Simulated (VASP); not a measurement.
The system is Sr3SnO.

```
Sn Sr O
1.0
     5.12000    0.00000    0.00000
     0.00000    5.12000    0.00000
     0.00000    0.00000    5.12000
Sn Sr O
1 3 1
Direct
  0.00000 0.00000 0.00000
  0.50000 0.50000 0.00000
  0.50000 0.00000 0.50000
  0.00000 0.50000 0.50000
  0.50000 0.50000 0.50000
```

* Program: VASP 6.6.1
* Task: relaxation of cell and atoms
* Functional: BLYP
* Dispersion: D4
* Potentials or basis: VASP PAW PBE potentials, release 64 (Sn_d, Sr_sv, O)
* Cutoff: 600 eV
* k mesh: 5 × 5 × 5
* Occupations: fermi-dirac, width 0.05 eV
* Spin: no spin polarisation

At the start: pressure 1.2 GPa; volume 26.84 Å³/atom.

Task: How do energy, volume and symmetry change on relaxing?

Result: Over 3 steps the energy falls by 2.7 meV/atom and the volume is 27.55 Å³/atom (+2.6 %); space group Pm-3m (No. 221, to 0.05 Å).

The path:
```
step  energy change (eV)  largest force (eV/Å)  pressure (GPa)  volume (Å³)
   1              0.0000                0.0000            1.25       134.22
   2             -0.0133                0.0000           -0.18       138.31
   3             -0.0136                0.0000            0.00       137.77
```

Final structure:
```yaml
crystal:
  lattice:
    - [5.16482, 0.00000, 0.00000]
    - [0.00000, 5.16482, 0.00000]
    - [0.00000, 0.00000, 5.16482]
  atoms:
    - { symbol: Sn, position: [0.00000, 0.00000, 0.00000] }
    - { symbol: Sr, position: [0.50000, 0.50000, 0.00000] }
    - { symbol: Sr, position: [0.50000, 0.00000, 0.50000] }
    - { symbol: Sr, position: [0.00000, 0.50000, 0.50000] }
    - { symbol: O, position: [0.50000, 0.50000, 0.50000] }
```

Caveat: the PAW data sets were made with another functional, which shifts forces and pressure a little; pairwise dispersion overbinds metals, which lowers pressure and volume.

The BLYP+D4 cell relaxation behind this (5 atoms in its input) took 2.7 min of wall time on one MPI rank of Intel Xeon Platinum 8375C (Ice Lake). Launch command: `mpirun -np 1 vasp_std > vasp.out`. The host was shared with other jobs, which can slow a run.
